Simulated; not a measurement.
Set up this calculation, as the native input.

| Quantity | Value |
| --- | --- |
| Task | band structure |
| Functional | BLYP |
| Potentials or basis | built-in PAW |
| Cutoff | 420 eV (not typed: the program's choice for these potentials) |
| k mesh | 7 × 7 × 7 |
| Occupations | fermi-dirac, width 0.05 eV |
| Spin | collinear spin, ferromagnetic start |
| Starting moments | [7.0, 0.0, 0.0, 3.0, 3.0] μB |
| Path | [["G", "Y", "C", "D", "X", "G", "Z", "D1", "H", "C"], ["C1", "Z"], ["X", "H1"], ["H", "Y"], ["L", "G"]] |
| Points for each segment of the path | 14 |

The system is EuFe2As2.

```
Eu As Fe
1.0
     0.00000    2.77730    6.02950
     2.74915    0.00000    6.02950
     2.74915    2.77730    0.00000
Eu As Fe
1 2 2
Direct
  0.00000 0.00000 0.00000
  0.63680 0.63680 0.36320
  0.36320 0.36320 0.63680
  0.25000 0.25000 0.25000
  0.75000 0.75000 0.75000
```

These files were run (other wordings do the same):

input.yaml

```yaml
crystal:
  lattice:
    - [0.0, 2.7773, 6.0295]
    - [2.74915, 0.0, 6.0295]
    - [2.74915, 2.7773, 0.0]
  atoms:
    - { symbol: Eu, position: [0.0, 0.0, 0.0], spin: 7.0 }
    - { symbol: As, position: [0.6368, 0.6368, 0.3632] }
    - { symbol: As, position: [0.3632, 0.3632, 0.6368] }
    - { symbol: Fe, position: [0.25, 0.25, 0.25], spin: 3.0 }
    - { symbol: Fe, position: [0.75, 0.75, 0.75], spin: 3.0 }
hamiltonian:
  xc: blyp
  pseudopotentials: { kind: paw }
magnetization:
  spin_polarized: true
kpoints:
  mp_grid: { grid: [7, 7, 7] }
  band_path:
    path:
      - [[0.0, 0.0, 0.0], [0.5, 0.0, 0.5], [0.5, 0.0570147691, 0.5570147691], [0.0478964032, 0.5, 0.5478964032], [0.0, 0.5, 0.5], [0.0, 0.0, 0.0], [0.5, 0.5, 0.0], [0.9521035968, 0.5, 0.4521035968], [0.7742540791, 0.2742540791, 0.5], [0.5, 0.0570147691, 0.5570147691]]
      - [[0.5, 0.9429852309, 0.4429852309], [0.5, 0.5, 0.0]]
      - [[0.0, 0.5, 0.5], [0.2257459209, 0.7257459209, 0.5]]
      - [[0.7742540791, 0.2742540791, 0.5], [0.5, 0.0, 0.5]]
      - [[0.5, 0.5, 0.5], [0.0, 0.0, 0.0]]
    npoints: 14
scf:
  occupations: { method: fermi_dirac, width: 0.05 }
  n_extra_bands: 12
output:
  forces: true
  stress: true
  eigenvalues: true
  fatbands: true
```

Potentials or basis: built-in PAW.

Run with:

```bash
$ dft run input.yaml --threads 2 --pin off --max-ram 5632MiB --backend cpu --events-out ev --progress --plain --runs-dir out
```

It gave:

```json
{
  "Pressure": "-0.2 GPa",
  "Largest force": "0.676 eV/Å",
  "Band gap on the k mesh": "none (metal or under the smearing width)",
  "Net moment": "8.25 μB per cell",
  "Absolute moment": "8.53 μB per cell",
  "Site moments": "Eu +6.78; As -0.05; Fe +0.68 μB"
}
```

Caveat: spin-orbit coupling is left out, which moves the levels of the heavy elements; without U or exact exchange the f levels are misplaced, which can close gaps and shift moments and volumes; only a ferromagnetic start was run, and an antiferromagnetic order may lie lower in energy; the PAW data sets come from PBE, with cores solved anew for the run's functional, which leaves a small shift of forces and pressure.

Run time: 46 s on 2 threads of Intel(R) Xeon(R) 6975P-C (Granite Rapids) (shared host), peak memory 1 GiB.
